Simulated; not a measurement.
**HfOs as a strained film**

Method: DFT r2SCAN, scalar-relativistic, plane waves, PAW. Settings: 500 eV cutoff, 16×16×16 k-mesh, Gaussian smearing of 0.10 eV, no spin polarisation.

Reference structure (relaxed):

```yaml
crystal:
  lattice:
    - [3.24441, 0.00000, 0.00000]
    - [0.00000, 3.24441, 0.00000]
    - [0.00000, 0.00000, 3.24441]
  atoms:
    - { symbol: Hf, position: [0.00000, 0.00000, 0.00000] }
    - { symbol: Os, position: [0.50000, 0.50000, 0.50000] }
```

The a-b plane is strained alike in both directions, as on a substrate, while c and the atoms relax within the symmetry that the strain leaves. Stress is positive in compression; energies are free energies at the smearing used, per atom. In a metal the modulus and the response of c depend on the k mesh and the smearing, and in simple metals such as Al they can be off by tens of per cent.

Spin–orbit coupling is left out, which can shift energies with elements as heavy as these.

```csv
strain (%),c (Å),σ in plane (GPa),ΔE (meV/atom)
-4.5,3.3598,23.24,112.99
-3.0,3.3099,15.99,49.95
-1.5,3.2752,7.80,12.36
+0.0,3.2444,0.06,0.00
+1.5,3.2179,-7.17,11.62
+3.0,3.1936,-13.71,45.55
+4.5,3.1709,-19.49,99.77
```

Problem. Get the biaxial modulus twice, from the stresses and from the energies of the innermost pair.

Solution. From stress: M = −Δσ/Δε = (7.80 − (-7.17)) / 0.030 = 499 GPa. Two in-plane directions each store σε/2, so the energy density is Mε²: M = (mean ΔE)/(V ε²) = 11.99 meV / (17.076 Å³ × 0.015²) × 0.16022 GPa Å³/meV = 500 GPa. The two agree.

Problem. How well does Mε², with M from the stresses, predict the outermost points?

Solution. 107.7 meV predicted against 113.0 computed at -4.5 %; 107.7 meV predicted against 99.8 computed at +4.5 %. The departures hold terms beyond second order and the noise of the energies.

Problem. How does c respond, and up to what thickness can a film with 1 % or 2 % misfit stay coherent on a thick substrate?

Solution. c answers with ε_c = −0.59 ε. In an isotropic solid that ratio is 2ν/(1 − ν), so ν = r/(2 + r) = 0.23. A film of thickness h stores Mε²h per area, 49.9 mJ/m² per nm at 1 %. The Matthews–Blakeslee balance for pure edge misfit dislocations, h = b/(8πf(1 + ν)) × (ln(h/b) + 1), with b taken as the in-plane vector a = 3.24 Å, solved by iteration, gives 3.6 nm at f = 1 % and 1.2 nm at 2 %. This is an isotropic estimate in which the moduli cancel; the real Burgers vector, glide system, anisotropy and slow kinetics can shift it by a factor of a few, mostly upward.

Cost: 7 runs of about 23 core-minutes in all, on Arm Neoverse V1 (shared hosts).